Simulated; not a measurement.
A relaxation computed with an electronic-structure code, from input to last step.

```yaml
crystal:
  lattice:
    - [2.881, 0.0, 0.0]
    - [0.0, 2.881, 0.0]
    - [0.0, 0.0, 2.881]
  atoms:
    - { symbol: Al, position: [0.0, 0.0, 0.0] }
    - { symbol: Ni, position: [0.5, 0.5, 0.5] }
basis:
  ecutwfc: 420
kpoints:
  mp_grid: { grid: [14, 14, 14] }
hamiltonian:
  xc: pbe
scf:
  occupations: { method: gaussian, width: 0.1 }
output:
  forces: true
  stress: true
  eigenvalues: true
relax:
  adjacent_minimum: "off"
  f_tol: 0.005
  max_steps: 80
  cell: { stress_tol: 0.05 }
```

```bash
dft run input.yaml --threads 1 --pin off --max-ram 2560MiB --backend cpu --events-out ev --progress --plain --runs-dir out
```

Computed with an electronic-structure code, DFT PBE, scalar-relativistic, plane waves, PAW.

Of 4 frames 3 are shown, positions in Å and forces in eV/Å; the SCF threshold varies from step to step. Steps run on the plane waves of an earlier cell, with a Pulay correction in the pressure. The basis is chosen afresh for the last frame, the zero of the energies, and at times for earlier ones too; energy and pressure step there, also at an unchanged geometry. Spin polarisation was left out; whether the Ni atoms would carry moments isn't shown by this run.

```xyz
2
Lattice="2.8810 0.0000 0.0000 0.0000 2.8810 0.0000 0.0000 0.0000 2.8810" Properties=species:S:1:pos:R:3:forces:R:3 pbc="T T T" step=1 free_energy_over_end_meV_per_atom=0.97 pressure_GPa=2.08
Al    0.0000    0.0000    0.0000    0.0000    0.0000    0.0000
Ni    1.4405    1.4405    1.4405    0.0000    0.0000    0.0000
2
Lattice="2.8883 0.0000 0.0000 0.0000 2.8883 0.0000 0.0000 0.0000 2.8883" Properties=species:S:1:pos:R:3:forces:R:3 pbc="T T T" step=2 free_energy_over_end_meV_per_atom=0.19 pressure_GPa=0.81
Al    0.0000    0.0000    0.0000    0.0000    0.0000    0.0000
Ni    1.4442    1.4442    1.4442    0.0000    0.0000    0.0000
2
Lattice="2.8931 0.0000 0.0000 0.0000 2.8931 0.0000 0.0000 0.0000 2.8931" Properties=species:S:1:pos:R:3:forces:R:3 pbc="T T T" step=4 free_energy_over_end_meV_per_atom=0.00 pressure_GPa=0.02
Al    0.0000    0.0000    0.0000    0.0000    0.0000    0.0000
Ni    1.4465    1.4465    1.4465    0.0000    0.0000    0.0000
```

Time: 21 s on 1 thread of Intel(R) Xeon(R) Processor @ 2.50GHz (Skylake/Cascade Lake) (shared host), peak memory 0.37 GiB.